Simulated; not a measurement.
# NaMoO2 (R-3m): notebook

One crystal, NaMoO2, is run at these levels: r2SCAN+U; tasks: band structure.

Program: an electronic-structure code. These are calculated values, not measurements. Logs are shortened: lines on timing, memory, paths and dates and some standing lists are left out, and cuts for length are marked.

## (1) The structure

It takes space group R-3m (No. 166, trigonal). Conventional cell: a = 3.234 Å, b = 3.234 Å, c = 15.658 Å, α = 90.00°, β = 90.00°, γ = 120.00°. Mo (site symmetry -3m) has 6 O at 2.15 Å as nearest neighbours. Na (site symmetry -3m) is surrounded by 6 O at 2.42 Å. Around O (site symmetry 3m) lie 3 Mo at 2.15 Å and 3 Na at 2.42 Å.

The cell comes from a database or a generator and needn't be the stable form of this composition.

## (2) Band structure, r2SCAN+U

The input, input.yaml:

```yaml
crystal:
  lattice:
    - [1.616775398, 0.9334457113, 5.2193168099]
    - [-1.616775398, 0.9334457113, 5.2193168099]
    - [0.0, -1.8668914225, 5.2193168099]
  atoms:
    - { symbol: Mo, position: [0.0, 0.0, 0.0] }
    - { symbol: Na, position: [0.5, 0.5, 0.5] }
    - { symbol: O, position: [0.73489605, 0.73489605, 0.73489605] }
    - { symbol: O, position: [0.26510395, 0.26510395, 0.26510395] }
hamiltonian:
  xc: r2scan
  pseudopotentials: { kind: paw }
  hubbard: { sites: [{ species: Mo, l: d, u_eff: 4.0 }] }
kpoints:
  mp_grid: { grid: [10, 10, 10] }
  band_path:
    path:
      - [[0.0, 0.0, 0.0], [0.5, 0.0, 0.0], [0.5, 0.1879902188, -0.1879902188]]
      - [[0.8120097812, 0.5, 0.1879902188], [0.5, 0.5, 0.5], [0.0, 0.0, 0.0], [0.3439951094, 0.0, -0.3439951094]]
      - [[0.6560048906, 0.3439951094, 0.0], [0.5, 0.5, 0.0], [0.6560048906, 0.6560048906, 0.1879902188], [0.5, 0.5, 0.5]]
      - [[0.5, 0.0, 0.0], [0.8120097812, 0.3439951094, 0.3439951094]]
    npoints: 14
scf:
  occupations: { method: fermi_dirac, width: 0.05 }
  n_extra_bands: 10
output:
  forces: true
  stress: true
  eigenvalues: true
  fatbands: true
```

Potentials or basis: built-in PAW.

Started as:

```bash
dft run input.yaml --threads 2 --pin off --max-ram 5632MiB --backend cpu --events-out ev --progress --plain --runs-dir out
```

The program printed:

```text
Warning: RAYON_NUM_THREADS=2 ignored (pool sized by the plan → 2); use --threads N
basis.fft_grid_basis auto: the FFT boxes are laid along the combinations [[1, 0, -1], [0, 1, -1], [0, 0, 1]] of the cell's own vectors, 3.234, 3.234 and 5.543 Å long. The dense box has 24×24×45 points. Along the cell's own vectors, as sized, it would have 45×45×45, 3.52 times as many. Of the 12 symmetry operations that the crystal satisfies within crystal.symmetry.tolerance (time reversal apart; of a slab, those that keep its plane) the dense box along the cell's own vectors carries 12, and the one as laid loses 8 of those. basis.fft_grid_basis: typed keeps the cell's own vectors: state it where this run's energies or levels are differenced outside the engine with another run's, or held beside a run that keeps those vectors.
Mo: projections on atomic orbitals take those of the free atom [Ar 3d10] 4s2 4p6 4d5 5s1, of charge +0.00 (hamiltonian.pseudopotentials.projection_atoms); the dataset's partial waves leave at most 6.0e-6 of an orbital's norm unspanned inside its sphere
Na: projections on atomic orbitals take those of the free atom [He] 2s2 2p6 3s1, of charge +0.00 (hamiltonian.pseudopotentials.projection_atoms); the dataset's partial waves leave at most 1.8e-8 of an orbital's norm unspanned inside its sphere
O: projections on atomic orbitals take those of the free atom [He] 2s2 2p4, of charge +0.00 (hamiltonian.pseudopotentials.projection_atoms); the dataset's partial waves leave at most 1.9e-8 of an orbital's norm unspanned inside its sphere
scf.n_extra_bands = 10 over 18 filled bands (N_el = 35.0): the run solves 28 bands
Engine: dft, x86_64-unknown-linux-gnu
Pseudopotentials: kind: paw
Pseudopotential: Mo, paw, valence charge 14, recommended cutoff 500 eV (meta_gga), Mo.paw
Pseudopotential: Na, paw, valence charge 9, recommended cutoff 500 eV (meta_gga), Na.paw
Pseudopotential: O, paw, valence charge 6, recommended cutoff 500 eV (meta_gga), O.paw
Functional definition: r2SCAN
  parameter k0 = 0.174
  parameter k1 = 0.065
  parameter a1 = 4.9479
  exchange = r2scan_x(k0 = k0, k1 = k1, a1 = a1)
  correlation = r2scan_c
Crystal: 4 atoms, lattice volume = 47.261 Å³
Basis set: ecut = 500 eV, 1189 PW (Γ), FFT grids on a1−a3, a2−a3, a3, exchange–correlation on 96×96×180 points (64 copies of the dense FFT grid, shifted against one another)
Bands: 28, of which v1, the nominal top of the filled ones, is band 18 counted from 1 (17 counted from 0)
Symmetry: 12 space group operations
Space group: R-3m (ITA 166), of the structure as read, at distance tolerance 3.6e-5 Å
k-points: 116 of 1000
Non-local potential: Mo, projectors of the file, l = 0: 3, l = 1: 2, l = 2: 2, l = 3: 1
Non-local potential: Na, projectors of the file, l = 0: 3, l = 1: 2, l = 2: 1
Non-local potential: O, projectors of the file, l = 0: 2, l = 1: 2, l = 2: 1
PAW form: soft (Blöchl's): semilocal exchange-correlation on the pseudo side does not see the compensation charge
PAW frozen core: Mo, regenerated for the run's functional (the file was generated under x = pbe(κ = 0.804, μ = 0.2195149727645171), c = pbe(β = 0.06672455060314922))
PAW frozen core: Na, regenerated for the run's functional (the file was generated under x = pbe(κ = 0.804, μ = 0.2195149727645171), c = pbe(β = 0.06672455060314922))
PAW frozen core: O, regenerated for the run's functional (the file was generated under x = pbe(κ = 0.804, μ = 0.2195149727645171), c = pbe(β = 0.06672455060314922))
PAW one-centre angular grid: Mo, 590 points (default); XC on 160 Gauss nodes
PAW one-centre angular grid: Na, 302 points (default); XC on 339 of its mesh's 2595 points in the sphere
PAW one-centre angular grid: O, 302 points (default); XC on 160 Gauss nodes
Initial density: superposition of atomic densities (chi_scale 0.1, normalization cell, long waves of neutral atoms under a Hubbard term (reshape's long-wave potential 0.13 eV rms, cloud 2.32 Å wide))
Initial wavefunctions: pseudopotential atomic-orbital guess
Functional: x = r2scan, c = r2scan; τ floored in thin density (d = 2e-4 eV/Å³)
SCF iter   1: F=—  HF=-7590.739961 eV  |F-HF|=—  |Δ(HF+E_count)|=         —  Δρ=9.64e-2  dr2=6.51e0  dr2_τ=3.45e-1  ethr=3.10e-3  ⟨swp⟩=5.7  Hψ=13954  notcnv=0  defer=11
preconditioner: auto → Kerker (q_TF=auto, 2.595 Å⁻¹)  [metal: Δε(μ)=0.010 eV  Ē_g=16.000 eV  σ=0.050 eV  W_gap=0.05  n_scr=16 (ndim 8)  ℏωp=23.5 eV  f_vac=0.000  D(μ)=2.68/eV (n_scr^D=28)]
SCF iter   2: F=—  HF=-7590.131221 eV  |F-HF|=—  |Δ(HF+E_count)|=   6.09e-1  Δρ=5.28e-2  dr2=2.01e0  dr2_τ=1.10e-1  ethr=3.10e-3  ⟨swp⟩=2.0  Hψ=6943  notcnv=0  defer=369
SCF iter   3: F=—  HF=-7589.969099 eV  |F-HF|=—  |Δ(HF+E_count)|=   1.62e-1  Δρ=2.25e-2  dr2=5.03e-1  dr2_τ=1.75e-2  ethr=3.10e-3  ⟨swp⟩=2.4  Hψ=5391  notcnv=0  defer=405
SCF iter   4: F=—  HF=-7589.935314 eV  |F-HF|=—  |Δ(HF+E_count)|=   3.38e-2  Δρ=1.40e-2  dr2=1.12e-1  dr2_τ=5.45e-3  ethr=1.44e-3  ⟨swp⟩=2.6  Hψ=4915  notcnv=0  defer=392
SCF iter   5: F=—  HF=-7589.980078 eV  |F-HF|=—  |Δ(HF+E_count)|=   4.48e-2  Δρ=9.07e-3  dr2=2.98e-2  dr2_τ=3.85e-3  ethr=3.21e-4  ⟨swp⟩=2.9  Hψ=6751  notcnv=0  defer=382
SCF iter   6: F=—  HF=-7589.979278 eV  |F-HF|=—  |Δ(HF+E_count)|=   8.00e-4  Δρ=2.28e-3  dr2=2.45e-3  dr2_τ=8.68e-5  ethr=8.52e-5  ⟨swp⟩=2.3  Hψ=5125  notcnv=0  defer=382
SCF iter   7: F=—  HF=-7589.979841 eV  |F-HF|=—  |Δ(HF+E_count)|=   5.64e-4  Δρ=8.83e-4  dr2=9.47e-4  dr2_τ=2.91e-5  ethr=6.99e-6  ⟨swp⟩=2.8  Hψ=4937  notcnv=0  defer=382
SCF iter   8: F=—  HF=-7589.979670 eV  |F-HF|=—  |Δ(HF+E_count)|=   1.71e-4  Δρ=4.30e-4  dr2=6.14e-5  dr2_τ=3.38e-6  ethr=2.71e-6  ⟨swp⟩=2.0  Hψ=3651  notcnv=0  defer=382
SCF iter   9: F=—  HF=-7589.979736 eV  |F-HF|=—  |Δ(HF+E_count)|=   6.58e-5  Δρ=9.87e-5  dr2=8.24e-6  dr2_τ=2.93e-7  ethr=1.76e-7  ⟨swp⟩=2.5  Hψ=4583  notcnv=0  defer=382
SCF iter  10: F=—  HF=-7589.979735 eV  |F-HF|=—  |Δ(HF+E_count)|=   5.78e-7  Δρ=4.99e-5  dr2=5.84e-7  dr2_τ=7.19e-8  ethr=2.36e-8  ⟨swp⟩=2.6  Hψ=4885  notcnv=0  defer=382
SCF iter  11: F=-7589.979736 eV  HF=-7589.979736 eV  |F-HF|=6.99e-8  |Δ(HF+E_count)|=   8.22e-7  Δρ=1.62e-5  dr2=5.20e-8  dr2_τ=3.96e-9  ethr=2.86e-10  ⟨swp⟩=10.5  Hψ=16993  notcnv=0
SCF 1 converged in 11 iterations: F = -7589.979736 eV  dr2 = 5.20e-8
NSCF: frozen V_eff on 130 k-points
SCF converged after 11 iterations
Free energy (F): -7589.979736 eV
Harris-Foulkes:  -7589.979736 eV  (|F-HF|=6.99e-8)
Internal energy: -7589.949516 eV  (E = F + TS)
E sigma→0 (E₀):  -7589.964626 eV
Entropy (-TS):   -0.030221 eV (-7.555 meV/atom)
Fermi energy:    12.067708 eV
--- Per-component energies (eV) ---
  E_band       = -350.046726
  E_kinetic    = 912.492429
  E_local      = -2780.331714  (includes V_loc(G=0)·N_el)
  E_nonlocal   = 354.647490
  E_hartree    = 960.583296
  E_xc         = -361.248444
  E_vxc        = -520.439337  (∫ρ·V_xc dr)
  E_hubbard    = 3.668150  (on-site DFT+U / exact-exchange correction)
  E_vhub       = -1.749053  (the Hubbard potential's part of the band-sum identity)
  E_paw        = -3804.651055  (= ΣΔE_a)
  E_vpaw       = -270.570980  (= ΣTr[D̂ρ^β])
  E_aug_tail   = 0.001930  (compensation charges beyond the density's cutoff)
  E_vtau       = 34.735309  (kinetic-family band-sum trace: ∫τ·v_τ [+ j·A + Jᵃ·Aᵃ] dr)
  E_ewald      = -2874.800245
  E_core_change = -0.311353  (= ΣΔE_core)
  E_smearing   = -0.030221  (= −TS)
  E_closure    = 0.000000  (closes the sum)
  Σ components = -7589.979736   (vs F -7589.979736, Δ=0.00e0)
--- Forces (eV/Å), atoms counted from 1 ---
  atom   1  Mo     0.00000000     0.00000000     0.00000000
  atom   2  Na     0.00000000     0.00000000     0.00000000
  atom   3  O      0.00000000     0.00000000     0.23631884
  atom   4  O     -0.00000000    -0.00000000    -0.23631884
  max |Σ_I F_I| component: 2.78e-17 eV/Å
--- Stress (GPa, compression-positive) ---
       -9.490533       0.000000       0.000000
        0.000000      -9.490533       0.000000
        0.000000       0.000000       2.797838
  P = ⅓ Tr σ = -5.3944 GPa (-53.944 kbar)
--- Band table (eV; the first three rows and the last of 116) ---
  k-point 0: bands = ["-52.2390", "-42.6054", "-25.7384", "-25.7384", "-24.9513", "-13.1061", "-12.9756", "-12.9756", "-9.4743", "-8.1508", "3.6277", "5.1581", "5.1581", "7.8059", "7.8376", "7.8376", "11.5784", "11.5784", "11.5924", "13.9677", "16.0365", "16.0365", "17.8852", "20.7336", "25.4252", "26.6510", "26.6510", "28.2694"]
  k-point 1: bands = ["-52.2336", "-42.6043", "-25.7769", "-25.7459", "-24.9422", "-13.1009", "-12.9909", "-12.9782", "-9.3753", "-8.1948", "3.7998", "5.1248", "5.2495", "7.3822", "7.6882", "7.8644", "11.4886", "11.7179", "11.7546", "14.3546", "15.7395", "16.0292", "18.4589", "20.8139", "25.1509", "25.8370", "26.8935", "28.1315"]
  k-point 2: bands = ["-52.2200", "-42.6015", "-25.8758", "-25.7656", "-24.9186", "-13.0872", "-13.0294", "-12.9848", "-9.1230", "-8.3030", "4.2497", "5.1203", "5.4798", "6.4470", "7.3763", "7.9102", "11.2145", "11.9440", "12.1297", "14.7561", "16.0221", "16.0467", "19.3516", "21.0918", "24.3152", "24.6854", "27.4236", "27.9412"]
  k-point 115: bands = ["-52.2380", "-42.6017", "-25.7384", "-25.7384", "-24.9508", "-13.1305", "-12.9757", "-12.9757", "-9.3049", "-8.3249", "4.3058", "5.1967", "5.1967", "6.6851", "7.7593", "7.7593", "11.4128", "11.6059", "11.6059", "16.0815", "16.0815", "16.2151", "16.2764", "19.7910", "26.0979", "26.0979", "28.0549", "29.9671"]
Occupation matrices written to <dir>
```

Run time: 21 s. Hardware: 2 threads of AMD EPYC 7R43 (Zen 3), shared host; peak memory 0.69 GiB.

Results:

| Quantity | Value |
| --- | --- |
| Free energy | -7589.9797 eV |
| Pressure | -5.4 GPa |
| Largest force | 0.236 eV/Å |
| Band gap on the k mesh | none (metal or under the smearing width) |

Forces in eV/Å, atoms in the order of the input:
```
Mo   0.000  0.000  0.000
Na   0.000  0.000  0.000
O    0.000  0.000  0.236
O    0.000  0.000 -0.236
```

Stress tensor (GPa, compression positive):
```
-9.49  0.00  0.00
 0.00 -9.49  0.00
 0.00  0.00  2.80
```

Levels at the corners of the path, in eV from the Fermi level:
| point | band 14 | band 15 | band 16 | band 17 | band 18 | band 19 | band 20 | band 21 |
| --- | --- | --- | --- | --- | --- | --- | --- | --- |
| Γ | -4.26 | -4.23 | -4.23 | -0.49 | -0.49 | -0.48 | 1.90 | 3.97 |
| L | -6.10 | -4.98 | -4.92 | -1.91 | 0.15 | 0.63 | 3.47 | 4.28 |
| B1 | -5.59 | -5.40 | -4.86 | -2.37 | 0.42 | 0.50 | 3.71 | 3.82 |
| B | -5.59 | -5.40 | -4.86 | -2.37 | 0.42 | 0.50 | 3.71 | 3.82 |
| Z | -5.38 | -4.31 | -4.31 | -0.65 | -0.46 | -0.46 | 4.01 | 4.01 |
| Γ | -4.26 | -4.23 | -4.23 | -0.49 | -0.49 | -0.48 | 1.90 | 3.97 |
| X | -5.53 | -5.43 | -4.90 | -2.37 | 0.46 | 0.48 | 3.73 | 3.80 |
| Q | -5.53 | -5.43 | -4.90 | -2.37 | 0.46 | 0.48 | 3.73 | 3.80 |
| F | -5.75 | -5.01 | -4.63 | -2.26 | 0.13 | 0.63 | 3.61 | 4.31 |
| P1 | -5.77 | -5.01 | -4.67 | -2.17 | 0.11 | 0.63 | 3.47 | 4.30 |
| Z | -5.38 | -4.31 | -4.31 | -0.65 | -0.46 | -0.46 | 4.01 | 4.01 |
| L | -6.10 | -4.98 | -4.92 | -1.91 | 0.15 | 0.63 | 3.47 | 4.28 |
| P | -5.77 | -5.01 | -4.67 | -2.17 | 0.11 | 0.63 | 3.47 | 4.30 |

Eigenvalues of the final occupation matrices:
```tsv
site	spin	trace	eigenvalues
site 1	1	2.27	0.27 0.27 0.39 0.39 0.95
```

Caveat: an odd number of electrons without spin polarisation forces a metal; a magnetic or distorted state may lie lower; U without spin polarisation on a metal has little footing; the PAW data sets come from PBE, with cores solved anew for the run's functional, which leaves a small shift of forces and pressure.

## (3) Band structure, r2SCAN+U

input.yaml, as its differences from that of step 2:

```diff
@@ -13,3 +13,3 @@
   pseudopotentials: { kind: paw }
-  hubbard: { sites: [{ species: Mo, l: d, u_eff: 4.0 }] }
+  hubbard: { sites: [{ species: Mo, l: d, u_eff: 5.0 }] }
 kpoints:
@@ -30,2 +30,6 @@
   eigenvalues: true
-  fatbands: true
+  fatbands: false
+  write_density: true
+  write_potential: true
+  elf: true
+  volumetric_format: npy
```

Potentials or basis: built-in PAW.

Started as:

```bash
dft run input.yaml --threads 2 --pin off --max-ram 5632MiB --backend cpu --events-out ev --progress --plain --runs-dir out
```

Run time: 21 s. Hardware: 2 threads of AMD EPYC 7R43 (Zen 3), shared host; peak memory 0.69 GiB.

Results (log left out):

| Property | Result |
| --- | --- |
| Free energy | -7589.0777 eV |
| Pressure | -4.3 GPa |
| Largest force | 0.186 eV/Å |
| Band gap on the k mesh | none (metal or under the smearing width) |

Forces on the atoms (eV/Å):
```
Mo   0.000  0.000  0.000
Na   0.000  0.000  0.000
O    0.000  0.000  0.186
O    0.000  0.000 -0.186
```

Stress tensor (GPa, compression positive):
```
-7.82  0.00  0.00
 0.00 -7.82  0.00
 0.00  0.00  2.68
```

Levels at the corners of the path, in eV from the Fermi level:
| point | band 13 | band 14 | band 15 | band 16 | band 17 | band 18 | band 19 | band 20 | band 21 | band 22 |
| --- | --- | --- | --- | --- | --- | --- | --- | --- | --- | --- |
| Γ | -6.88 | -4.28 | -4.26 | -4.26 | -0.85 | -0.43 | -0.43 | 1.83 | 4.05 | 4.05 |
| L | -6.19 | -6.14 | -5.01 | -4.94 | -2.37 | 0.13 | 0.68 | 3.55 | 4.37 | 7.13 |
| B1 | -6.49 | -5.60 | -5.41 | -4.89 | -2.99 | 0.44 | 0.53 | 3.80 | 3.91 | 7.06 |
| B | -6.49 | -5.60 | -5.41 | -4.89 | -2.99 | 0.44 | 0.53 | 3.80 | 3.91 | 7.06 |
| Z | -6.84 | -5.41 | -4.34 | -4.34 | -1.02 | -0.40 | -0.40 | 4.09 | 4.09 | 4.10 |
| Γ | -6.88 | -4.28 | -4.26 | -4.26 | -0.85 | -0.43 | -0.43 | 1.83 | 4.05 | 4.05 |
| X | -6.60 | -5.54 | -5.44 | -4.93 | -2.99 | 0.48 | 0.51 | 3.82 | 3.89 | 7.14 |
| Q | -6.60 | -5.54 | -5.44 | -4.93 | -2.99 | 0.48 | 0.51 | 3.82 | 3.89 | 7.14 |
| F | -6.17 | -5.89 | -5.04 | -4.65 | -2.72 | 0.10 | 0.67 | 3.70 | 4.40 | 5.51 |
| P1 | -6.17 | -5.90 | -5.04 | -4.70 | -2.63 | 0.08 | 0.67 | 3.56 | 4.39 | 5.86 |
| Z | -6.84 | -5.41 | -4.34 | -4.34 | -1.02 | -0.40 | -0.40 | 4.09 | 4.09 | 4.10 |
| L | -6.19 | -6.14 | -5.01 | -4.94 | -2.37 | 0.13 | 0.68 | 3.55 | 4.37 | 7.13 |
| P | -6.17 | -5.90 | -5.04 | -4.70 | -2.63 | 0.08 | 0.67 | 3.56 | 4.39 | 5.86 |

Eigenvalues of the final occupation matrices:
| site | spin | trace | eigenvalues |
| --- | --- | --- | --- |
| site 1 | 1 | 2.26 | 0.26 0.26 0.38 0.38 0.97 |

Caveat: an odd number of electrons without spin polarisation forces a metal; a magnetic or distorted state may lie lower; U without spin polarisation on a metal has little footing; the PAW data sets come from PBE, with cores solved anew for the run's functional, which leaves a small shift of forces and pressure.
